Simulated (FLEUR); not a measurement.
## PtAu in FLEUR: convergence with dVac added

PtAu, a slab with vacuum:

```
CELL_PARAMETERS angstrom
2.81930 0.00000 0.00000
-1.40965 2.44158 0.00000
0.00000 0.00000 26.88351
ATOMIC_POSITIONS crystal
Pt 0.33333 0.66667 0.27898
Au 0.66667 0.33333 0.36739
Pt 0.00000 0.00000 0.45580
Au 0.33333 0.66667 0.54420
Pt 0.66667 0.33333 0.63261
Au 0.00000 0.00000 0.72102
```

| Quantity | Value |
| --- | --- |
| Program | FLEUR MaX-R8.1 (later development tree) |
| Task | convergence study |
| Functional | PBE |
| Potentials or basis | all-electron |
| Basis | FLAPW |
| Kmax | 4.1 1/bohr |
| k mesh | 8 × 8 × 1 |
| Occupations | fermi-dirac, width 0.05 eV |
| Spin | no spin polarisation |

These are the settings of the first run; the series varies dVac added, with any setting tied to it.

Hardware: 4 MPI ranks on Arm Neoverse V2, with other jobs on the host.

| dVac added | energy less the tightest run, at zero smearing (meV/atom) | largest force (eV/Å) | SCF cycles | CPU time (s) |
| --- | --- | --- | --- | --- |
| 0.01 | 0.19 | 0.288 | 51 | 1500 |
| 1 | -0.53 | 0.300 | 38 | 1200 |
| 2 | -0.33 | 0.305 | 47 | 1500 |
| 4 | 0.00 | 0.297 | 37 | 1300 |

Against the tightest run, the energy stays within 1 meV/atom from 0.01 on. Not settled before the last step: the largest force (to 0.005 eV/Å). The tightest run that finished is the yardstick and may itself not be fully converged.

The run has no spin-orbit coupling, so splittings on Au, Pt are missing.
